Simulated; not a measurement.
**SnIr under changes of volume**

One of the cells (19.055 Å³/atom); the others are scaled copies at fixed shape and fractional positions:

```
Ir Sn
1.0
     3.98000    0.00000    0.00000
    -1.99000    3.44678    0.00000
     0.00000    0.00000    5.55600
Ir Sn
2 2
Direct
  0.00000 0.00000 0.50000
  0.00000 0.00000 0.00000
  0.66667 0.33333 0.75000
  0.33333 0.66667 0.25000
```

* Program: an electronic-structure code
* Functional: LDA
* Potentials or basis: built-in PAW
* Cutoff: 420 eV (not typed: the program's choice for these potentials)
* k mesh: 8 × 8 × 5
* Occupations: fermi-dirac, width 0.05 eV
* Spin: no spin polarisation

```tsv
volume (Å³/atom)	energy over the lowest point (meV/atom)	pressure (GPa)
17.911	?	?
18.292	8.48	5.7
18.673	0.00	1.5
19.055	0.90	-2.2
19.436	10.13	-5.5
19.817	26.74	-8.4
20.198	49.88	-11.0
```

**Question.** What does the run at 17.911 Å³/atom give?

**Answer.** Energy over the lowest point 27.59 meV/atom; pressure 10.4 GPa.

Worked out: A Birch-Murnaghan fit of order 3 (a polynomial in V^(-2/3)) to the other rows has its minimum at 18.82 Å³/atom with B0 = V·E''(V) = 186 GPa and B' = 4.9 at fixed shape and positions, which overstates the stiffness. It gives 27.54 meV/atom at 17.911 Å³/atom, against the run's 27.59, and -dE/dV = 10.4 GPa, against 10.4.

Energies are extrapolated to zero smearing.

Caveats: the PAW data sets come from PBE, with cores solved anew for the run's functional, which leaves a small shift of forces and pressure.

Timing: 7 timed runs behind this (LDA single point; inputs of 4 atoms) took 3.3 to 4 s of wall time each (median 3.6 s), on one thread of Intel Xeon at 2.3 GHz. Launch command: `dft run input.yaml --threads 1 --pin off --max-ram 3584MiB --backend cpu --events-out ev --progress --plain --runs-dir out`. The hosts were shared, and the program was a development build.
